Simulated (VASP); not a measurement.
# Find the fault: Li, energy along a vibration (SMASS = -2)

Li, P4/nmm (no. 129), 2 atoms in the cell. r2SCAN, energy along a line of displacements; PAW potentials Li_sv (PBE set).

The run ends normally, but its results are wrong: harmonic frequency 100.2 in place of 11.42 THz.

The input:

INCAR:
```
METAGGA = R2SCAN
LMIXTAU = T
PREC = Accurate
ENCUT = 650
EDIFF = 1E-7
ALGO = Normal
LREAL = F
LASPH = T
ISMEAR = 1
SIGMA = 0.15
ISYM = 0
LWAVE = F
LCHARG = F
IBRION = 0
SMASS = -2
POTIM = 10
NSW = 9
NELMIN = 4
KPAR = 2
```

KPOINTS:
```
Automatic mesh
0
Gamma
  6 6 5
  0 0 0
```

POSCAR:
```
Li
1.0
    2.2020000000      2.2020000000      0.0000000000
   -2.2020000000      2.2020000000      0.0000000000
    0.0000000000      0.0000000000      4.4040000000
Li
2
Direct
    0.0000000000      0.0000000000     -0.0090826521
    0.5000000000      0.5000000000      0.5090826521

    0.0000000000   0.0000000000   0.0100000000
    0.0000000000   0.0000000000  -0.0100000000
```

Commands:
```
cat potpaw_PBE.64/Li_sv/POTCAR > POTCAR
mpirun -np 2 vasp_std > vasp.out
```

## Answer

Cause: POTIM multiplies the typed steps tenfold. With SMASS = -2 the atoms move by the velocities typed in POSCAR times POTIM, so POTIM scales the scanned displacements.

Changes that mend it:
```
- POTIM = 10
+ POTIM = 1
```

The working inputs serve as the yardstick here. Their own meshes and cutoffs needn't be converged.

Time and hardware: 3 timed runs behind this (inputs of 2 atoms) needed 11 min to 2.4 h of wall time each, on 2 MPI ranks of Intel Xeon Platinum 8259CL (Skylake/Cascade Lake). Of these: r2SCAN relaxation, 2.4 h. The hosts were shared, so the times are rough.
